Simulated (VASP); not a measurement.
# VO2 (C2/m) in VASP: settings compared, part 2 of 2

VASP 6.6.1. Earlier steps stand in the parts before.

## (7) Equation of state, PBE, collinear spin, ferromagnetic start, 13.08 Å³/atom (volume scaled by 1.06)

The input, INCAR:

```
ALGO = Normal ; EDIFF = 1E-7
ENCUT = 520 ; GGA = PE
ISIF = 2 ; ISMEAR = -1
ISPIN = 2 ; LASPH = T
LCHARG = F ; LMAXMIX = 4
LORBIT = 11 ; LREAL = F
LWAVE = F ; MAGMOM = 2 0 0
NBANDS = 24 ; NELM = 100
PREC = Accurate ; SIGMA = 0.05
```

The input, KPOINTS:

```
k-points
0
Gamma
  10 10 6
```

The input, POSCAR:

```
VO2
1.0
    2.5613438809     -1.5636751656      0.0000000000
    2.5613438809      1.5636751656      0.0000000000
   -1.5833649088      0.0000000000      4.8974338774
V O
1 2
Direct
    0.0000000000      0.0000000000      0.0000000000
    0.2616710000      0.2616710000      0.7989200000
    0.7383290000      0.7383290000      0.2010800000
```

The run is started by

```console
$ cat potpaw_PBE.64/V_sv/POTCAR potpaw_PBE.64/O/POTCAR > POTCAR
$ mpirun -np 1 vasp_std > vasp.out
```

Wall time 3.3 min (1 thread of Intel Xeon Platinum 8488C (Sapphire Rapids), shared host); peak memory 0.34 GiB.

Results (log left out):

```yaml
Free_energy: -25.2856 eV
Pressure: -14.7 GPa
Largest_force: 1.120 eV/Å
Band_gap_on_the_k_mesh: none (metal or under the smearing width)
Net_moment: 1.00 μB per cell
Site_moments: V +1.06; O -0.06 μB
Valence_electrons_inside_the_program's_atomic_spheres: V 11.32; O 4.96
```

Caveat: semilocal functionals often make such compounds metallic where correlation or magnetic order opens a gap, which also shifts bond lengths; forces of over 1 eV/Å show positions far from the minimum, so gaps and moduli don't describe the material at rest.

## (8) Equation of state, PBE, collinear spin, ferromagnetic start

No new run: the results of the series are fitted here.

Results:

```
Equilibrium volume                        : 11.90 Å³/atom
Bulk modulus at fixed shape and positions : 189 GPa
Pressure derivative of the bulk modulus   : 4.4
```

Energy against volume, from the lowest point:
| volume (Å³/atom) | energy (meV/atom) |
| --- | --- |
| 11.596 | 4.56 |
| 11.843 | 0.00 |
| 12.090 | 1.62 |
| 12.336 | 8.78 |
| 12.583 | 20.90 |
| 12.830 | 37.43 |
| 13.077 | 57.94 |

Caveat: the cell was scaled at fixed shape and fractional positions, which overstates the stiffness of a crystal with free parameters, most of all of layers and chains.

## (9) Equation of state, PBEsol, collinear spin, ferromagnetic start, 11.60 Å³/atom (volume scaled by 0.94)

The input, INCAR:

```
SYSTEM = VO2
PREC = Accurate
ENCUT = 520
EDIFF = 1E-7
ISMEAR = -1
SIGMA = 0.05
LREAL = .False.
LASPH = .True.
NELM = 150
ALGO = Normal
ISIF = 2
LWAVE = .False.
LCHARG = .False.
ISPIN = 2
MAGMOM = 2 0 0
LORBIT = 11
LMAXMIX = 4
GGA = PS
NBANDS = 24
```

The input, KPOINTS:

```
regular mesh
0
Gamma
  10 10 6
  0 0 0
```

The input, POSCAR:

```
VO2
1.0
    2.4607937741     -1.5022903176      0.0000000000
    2.4607937741      1.5022903176      0.0000000000
   -1.5212071049      0.0000000000      4.7051764054
V O
1 2
Direct
    0.0000000000      0.0000000000      0.0000000000
    0.2616710000      0.2616710000      0.7989200000
    0.7383290000      0.7383290000      0.2010800000
```

Potentials or basis: VASP PAW PBE potentials, release 64 (V_sv, O).

The run is started by

```console
$ cat potpaw_PBE.64/V_sv/POTCAR potpaw_PBE.64/O/POTCAR > POTCAR
$ mpirun -np 1 vasp_std > vasp.out
```

It took 2 min on 1 thread of Intel Xeon 6975P-C (Granite Rapids), shared host; peak memory 0.33 GiB.

Results (log left out):

| Property | Result |
| --- | --- |
| Free energy | -26.7031 eV |
| Pressure | -1.7 GPa |
| Largest force | 0.564 eV/Å |
| Band gap on the k mesh | none (metal or under the smearing width) |
| Net moment | 1.00 μB per cell |
| Site moments | V +1.00; O -0.03 μB |
| Valence electrons inside the program's atomic spheres | V 11.61; O 5.01 |

Caveat: the PAW data sets were made with another functional, which shifts forces and pressure a little; semilocal functionals often make such compounds metallic where correlation or magnetic order opens a gap, which also shifts bond lengths.

## (10) Equation of state, PBEsol, collinear spin, ferromagnetic start, 11.84 Å³/atom (volume scaled by 0.96)

INCAR is that of step 9.

KPOINTS is that of step 9.

The input, POSCAR:

```
VO2
1.0
    2.4781238786     -1.5128701754      0.0000000000
    2.4781238786      1.5128701754      0.0000000000
   -1.5319201840      0.0000000000      4.7383125422
V O
1 2
Direct
    0.0000000000      0.0000000000      0.0000000000
    0.2616710000      0.2616710000      0.7989200000
    0.7383290000      0.7383290000      0.2010800000
```

The run is started by

```console
$ cat potpaw_PBE.64/V_sv/POTCAR potpaw_PBE.64/O/POTCAR > POTCAR
$ mpirun -np 1 vasp_std > vasp.out
```

Wall time 2 min (1 thread of Intel Xeon 6975P-C (Granite Rapids), shared host); peak memory 0.33 GiB.

It converged, with:

| Quantity | Value |
| --- | --- |
| Free energy | -26.6871 eV |
| Pressure | -5.7 GPa |
| Largest force | 0.459 eV/Å |
| Band gap on the k mesh | none (metal or under the smearing width) |
| Net moment | 1.00 μB per cell |
| Site moments | V +1.01; O -0.04 μB |
| Valence electrons inside the program's atomic spheres | V 11.56; O 5.00 |

Caveat: the PAW data sets were made with another functional, which shifts forces and pressure a little; semilocal functionals often make such compounds metallic where correlation or magnetic order opens a gap, which also shifts bond lengths.

## (11) Equation of state, PBEsol, collinear spin, ferromagnetic start, 12.09 Å³/atom (volume scaled by 0.98)

INCAR is that of step 10.

KPOINTS is that of step 10.

The input, POSCAR:

```
VO2
1.0
    2.4952149282     -1.5233040926      0.0000000000
    2.4952149282      1.5233040926      0.0000000000
   -1.5424854846      0.0000000000      4.7709915924
V O
1 2
Direct
    0.0000000000      0.0000000000      0.0000000000
    0.2616710000      0.2616710000      0.7989200000
    0.7383290000      0.7383290000      0.2010800000
```

The run is started by

```console
$ cat potpaw_PBE.64/V_sv/POTCAR potpaw_PBE.64/O/POTCAR > POTCAR
$ mpirun -np 1 vasp_std > vasp.out
```

Wall time 2 min (1 thread of Intel Xeon 6975P-C (Granite Rapids), shared host); peak memory 0.33 GiB.

Results (log left out):

```
Free energy                                           : -26.6536 eV
Pressure                                              : -9.2 GPa
Largest force                                         : 0.560 eV/Å
Band gap on the k mesh                                : none (metal or under the smearing width)
Net moment                                            : 1.00 μB per cell
Site moments                                          : V +1.02; O -0.04 μB
Valence electrons inside the program's atomic spheres : V 11.51; O 4.98
```

Caveat: the PAW data sets were made with another functional, which shifts forces and pressure a little; semilocal functionals often make such compounds metallic where correlation or magnetic order opens a gap, which also shifts bond lengths.

## (12) Equation of state, PBEsol, collinear spin, ferromagnetic start, 12.58 Å³/atom (volume scaled by 1.02)

INCAR is that of step 11.

KPOINTS is that of step 11.

The input, POSCAR:

```
VO2
1.0
    2.5287117431     -1.5437535675      0.0000000000
    2.5287117431      1.5437535675      0.0000000000
   -1.5631924587      0.0000000000      4.8350393906
V O
1 2
Direct
    0.0000000000      0.0000000000      0.0000000000
    0.2616710000      0.2616710000      0.7989200000
    0.7383290000      0.7383290000      0.2010800000
```

Potentials or basis: VASP PAW PBE potentials, release 64 (V_sv, O).

The run is started by

```console
$ cat potpaw_PBE.64/V_sv/POTCAR potpaw_PBE.64/O/POTCAR > POTCAR
$ mpirun -np 1 vasp_std > vasp.out
```

Run time: 2 min. Hardware: 1 thread of Intel Xeon 6975P-C (Granite Rapids), shared host; peak memory 0.34 GiB.

Results (log left out):

```yaml
Free_energy: -26.5415 eV
Pressure: -15.3 GPa
Largest_force: 0.982 eV/Å
Band_gap_on_the_k_mesh: none (metal or under the smearing width)
Net_moment: 1.00 μB per cell
Site_moments: V +1.04; O -0.05 μB
Valence_electrons_inside_the_program's_atomic_spheres: V 11.42; O 4.96
```

Caveat: the PAW data sets were made with another functional, which shifts forces and pressure a little; semilocal functionals often make such compounds metallic where correlation or magnetic order opens a gap, which also shifts bond lengths.

## (13) Equation of state, PBEsol, collinear spin, ferromagnetic start, 12.83 Å³/atom (volume scaled by 1.04)

INCAR is that of step 12.

KPOINTS is that of step 12.

The input, POSCAR:

```
VO2
1.0
    2.5451324094     -1.5537782222      0.0000000000
    2.5451324094      1.5537782222      0.0000000000
   -1.5733433435      0.0000000000      4.8664366301
V O
1 2
Direct
    0.0000000000      0.0000000000      0.0000000000
    0.2616710000      0.2616710000      0.7989200000
    0.7383290000      0.7383290000      0.2010800000
```

The run is started by

```console
$ cat potpaw_PBE.64/V_sv/POTCAR potpaw_PBE.64/O/POTCAR > POTCAR
$ mpirun -np 1 vasp_std > vasp.out
```

Wall time 2.2 min (1 thread of Intel Xeon 6975P-C (Granite Rapids), shared host); peak memory 0.34 GiB.

It converged, with:

| Quantity | Value |
| --- | --- |
| Free energy | -26.4662 eV |
| Pressure | -17.8 GPa |
| Largest force | 1.201 eV/Å |
| Band gap on the k mesh | none (metal or under the smearing width) |
| Net moment | 1.00 μB per cell |
| Site moments | V +1.05; O -0.05 μB |
| Valence electrons inside the program's atomic spheres | V 11.38; O 4.95 |

Caveat: the PAW data sets were made with another functional, which shifts forces and pressure a little; semilocal functionals often make such compounds metallic where correlation or magnetic order opens a gap, which also shifts bond lengths.

## (14) Equation of state, PBEsol, collinear spin, ferromagnetic start, 13.08 Å³/atom (volume scaled by 1.06)

INCAR is that of step 13.

KPOINTS is that of step 13.

The input, POSCAR:

```
VO2
1.0
    2.5613438809     -1.5636751656      0.0000000000
    2.5613438809      1.5636751656      0.0000000000
   -1.5833649088      0.0000000000      4.8974338774
V O
1 2
Direct
    0.0000000000      0.0000000000      0.0000000000
    0.2616710000      0.2616710000      0.7989200000
    0.7383290000      0.7383290000      0.2010800000
```

The run is started by

```console
$ cat potpaw_PBE.64/V_sv/POTCAR potpaw_PBE.64/O/POTCAR > POTCAR
$ mpirun -np 1 vasp_std > vasp.out
```

Run time: 2.1 min. Hardware: 1 thread of Intel Xeon 6975P-C (Granite Rapids), shared host; peak memory 0.34 GiB.

Results (log left out):

| Quantity | Value |
| --- | --- |
| Free energy | -26.3799 eV |
| Pressure | -20.0 GPa |
| Largest force | 1.410 eV/Å |
| Band gap on the k mesh | none (metal or under the smearing width) |
| Net moment | 1.00 μB per cell |
| Site moments | V +1.05; O -0.06 μB |
| Valence electrons inside the program's atomic spheres | V 11.34; O 4.94 |

Caveat: the PAW data sets were made with another functional, which shifts forces and pressure a little; semilocal functionals often make such compounds metallic where correlation or magnetic order opens a gap, which also shifts bond lengths.

## (15) Equation of state, PBEsol, collinear spin, ferromagnetic start

Potentials or basis: VASP PAW PBE potentials, release 64 (V_sv, O).

No new run: the results of the series are fitted here.

What came out:

* Equilibrium volume: 11.52 Å³/atom (rough: see the caveat)
* Bulk modulus at fixed shape and positions: 206 GPa (rough)

Energy against volume, from the lowest point:
| volume (Å³/atom) | energy (meV/atom) |
| --- | --- |
| 11.596 | 0.00 |
| 11.843 | 5.33 |
| 12.090 | 16.49 |
| 12.336 | 32.86 |
| 12.583 | 53.85 |
| 12.830 | 78.96 |
| 13.077 | 107.74 |

Caveat: the minimum lies near or beyond the end of the volumes run; the cell was scaled at fixed shape and fractional positions, which overstates the stiffness of a crystal with free parameters, most of all of layers and chains; the PAW data sets were made with another functional, which shifts forces and pressure a little.
